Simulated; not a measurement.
## SrCd₂P₂, space group P-3m1: a short molecular-dynamics run

Computed with the DFT code, driven from Python.

Script `srcd2p2.py`:
```python
import dft as az
from ase import Atoms
from ase.neighborlist import neighbor_list
import numpy as np


def main() -> None:
    lattice = az.Lattice.of(
        (4.35952, 0.0, 0.0),
        (-2.17976, 3.77546, 0.0),
        (0.0, 0.0, 7.31153),
    )
    sites = [
        ("Sr", (0.0, 0.0, 0.0)),
        ("Cd", (1 / 3, 2 / 3, 0.63487)),
        ("Cd", (2 / 3, 1 / 3, 0.36513)),
        ("P", (2 / 3, 1 / 3, 0.74567)),
        ("P", (1 / 3, 2 / 3, 0.25433)),
    ]
    srcd2p2 = az.Crystal(lattice=lattice)
    for symbol, position in sites:
        srcd2p2 = srcd2p2.atom(symbol, position)

    base = (
        srcd2p2.supercell(1, 2, 1).calculation()
        .kpoints(3, 3, 1, center="gamma")
        .functional("pbesol")
        .basis(550)
        .pseudopotentials("paw")
        .occupations("Fixed")
        .md("nve", timestep=2.0 * az.fs, steps=12, temperature=100, initial_velocities="maxwell_boltzmann", seed=98)
    )
    steps = []


    def collect(event):
        if event["event"] == "md_step":
            steps.append(event["data"])


    result = base.session().plan().execute(on_event=collect)
    r = result.report

    print(" step   t (fs)     E_pot (eV)   E_kin (eV)    T (K)")
    for s in steps[::2]:
        print(f"{s['step']:5d} {s['time_fs']:8.1f} {s['lagrangian_ev']:14.4f} {s['e_kin_ev']:12.4f} {s['temperature_k']:8.1f}")

    temperature = np.array([s["temperature_k"] for s in steps])
    print(f"mean temperature of the second half {temperature[len(steps) // 2 :].mean():.1f} K")

    symbols = [site.symbol for site in result.lattice.sites]
    pairs = np.concatenate([neighbor_list("d", Atoms(symbols, positions=s["positions_ang"], cell=result.lattice.cell_ang, pbc=True), 4.5) for s in steps[len(steps) // 2 :]])
    counts, edges = np.histogram(pairs, bins=np.arange(0.5, 4.51, 0.25))
    for low, count in zip(edges, counts / (len(symbols) * len(steps[len(steps) // 2 :]))):
        print(f"{low:4.2f}-{low + 0.25:4.2f} A  {count:6.2f} neighbours an atom")

    kept = np.array([s["conserved_ev"] for s in steps], float)
    print(f"conserved quantity (thermostat and barostat terms included) drifts by {1000 * (kept[-1] - kept[0]) / len(result.lattice.sites):+.3f} meV/atom")

    track = np.array([s["positions_ang"] for s in steps])
    names = np.array([site.symbol for site in result.lattice.sites])
    for name in sorted(set(names)):
        msd = ((track[:, names == name] - track[0, names == name]) ** 2).sum(axis=2).mean(axis=1)
        print(f"mean square displacement of {name} (A^2):", np.round(msd[:: max(len(msd) // 6, 1)], 4))


if __name__ == "__main__":
    main()
```

Output of `python srcd2p2.py`:
```text
DeckWarning: md: disabling space-group detection — thermal motion breaks the input geometry's symmetry, so no spatial operation reduces the k-mesh or symmetrises the density; time reversal is kept, [...]
 step   t (fs)     E_pot (eV)   E_kin (eV)    T (K)
    0      0.0    -42687.3729       0.1163    100.0
    2      4.0    -42687.3724       0.1158     99.6
    4      8.0    -42687.3686       0.1121     96.4
    6     12.0    -42687.3621       0.1056     90.8
    8     16.0    -42687.3536       0.0971     83.5
   10     20.0    -42687.3440       0.0875     75.2
   12     24.0    -42687.3345       0.0780     67.1
mean temperature of the second half 79.2 K
0.50-0.75 A    0.00 neighbours an atom
0.75-1.00 A    0.00 neighbours an atom
1.00-1.25 A    0.00 neighbours an atom
1.25-1.50 A    0.00 neighbours an atom
1.50-1.75 A    0.00 neighbours an atom
1.75-2.00 A    0.00 neighbours an atom
2.00-2.25 A    0.00 neighbours an atom
2.25-2.50 A    0.00 neighbours an atom
2.50-2.75 A    2.40 neighbours an atom
2.75-3.00 A    0.80 neighbours an atom
3.00-3.25 A    3.51 neighbours an atom
3.25-3.50 A    0.09 neighbours an atom
3.50-3.75 A    2.40 neighbours an atom
3.75-4.00 A    0.00 neighbours an atom
4.00-4.25 A    0.00 neighbours an atom
4.25-4.50 A    8.14 neighbours an atom
conserved quantity (thermostat and barostat terms included) drifts by +0.007 meV/atom
mean square displacement of Cd (A^2): [0.     0.     0.0001 0.0003 0.0006 0.0009 0.0013]
mean square displacement of P (A^2): [0.     0.0001 0.0005 0.001  0.0016 0.0023 0.003 ]
mean square displacement of Sr (A^2): [0.     0.     0.0001 0.0003 0.0005 0.0007 0.001 ]
```
(Warnings from the package without file and line, shortened.)

Absolute energies stand on the zero of these potentials, so only differences at equal settings mean something. This cell is a computed structure, which may not be the phase found in nature. A small cell, a coarse mesh and a very short run: it shows the set-up and gives no equilibrium averages. It ran for 87 s on 1 thread of Arm Neoverse V2, on a shared host, peak memory 0.69 GiB.
